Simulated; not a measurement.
# What moves the field gradients of CaPt3O4?

Cell of run 1: a computed structure from the Materials Project (it need not be an observed phase), atoms as given.

Space group Pm-3n (No. 223); a = 5.8752 Å.

| site | Wyckoff | site symmetry | x | y | z |
| --- | --- | --- | --- | --- | --- |
| Ca | 2a | m-3. | 0.0000 | 0.0000 | 0.0000 |
| Pt | 6c | -4m.2 | 0.0000 | 0.5000 | 0.2500 |
| O | 8e | .32 | 0.2500 | 0.2500 | 0.2500 |

One atom of each set is listed.

All runs are DFT with the program (plane waves and PAW, scalar-relativistic unless spin–orbit coupling is named, Γ-centred meshes, Fermi–Dirac smearing where given) in this cell.

Run 1: PBE, atoms as given; 420 eV, 6×6×6 k-points, smearing 0.05 eV.
Run 2: r2SCAN, atoms as given; 500 eV, 6×6×6 k-points, smearing 0.05 eV.
Run 3: PBE with spin–orbit coupling, atoms as given; 420 eV, 6×6×6 k-points, smearing 0.05 eV.

| run | Pt V_zz (η) | O V_zz (η) |
| --- | --- | --- |
| 1 | -13.91 (0.00) | -13.78 (0.00) |
| 2 | ? | ? |
| 3 | -15.03 (0.00) | -13.47 (0.00) |

V_zz in 10²¹ V/m²; 2 of the 3 sets of like atoms are followed.

Problem. Estimate the row of run 2.

Solution. Pt: -13.89 (0.00); O: -13.95 (0.00). It lies nearest to run 1, from whose tensors on these sites it differs by 0.17 at most (largest principal value of the difference, on O). Taken one at a time, spin–orbit coupling moves the tensors on these sites by up to 1.12 (largest principal value of the change, on Pt), the functional (r2SCAN with its higher cutoff) by 0.17 (O).

Semilocal functionals make gaps too small and can close them, so the real compound need not be a metal. With these PAW files V_zz is typically within 2 to 3 % of all-electron values, but misses above 10 % occur on Pt. In runs 1, 2, 3 there is no gap above 0.1 eV, so the gradients can move by 10 % or more with the k-mesh. The cell isn't the equilibrium one in run 2 (calculated pressure -7 GPa), and the entry's cell may itself be off.

Run times: 3 timed runs behind this (inputs of 16 atoms) took 42 s to 7.4 min of wall time each, on one thread of Arm Neoverse V1. Launch command: `dft run input.yaml --threads 1 --pin off --max-ram 2560MiB --backend cpu --events-out ev --progress --plain --runs-dir out`. The hosts were shared with other jobs. The program was a development build.
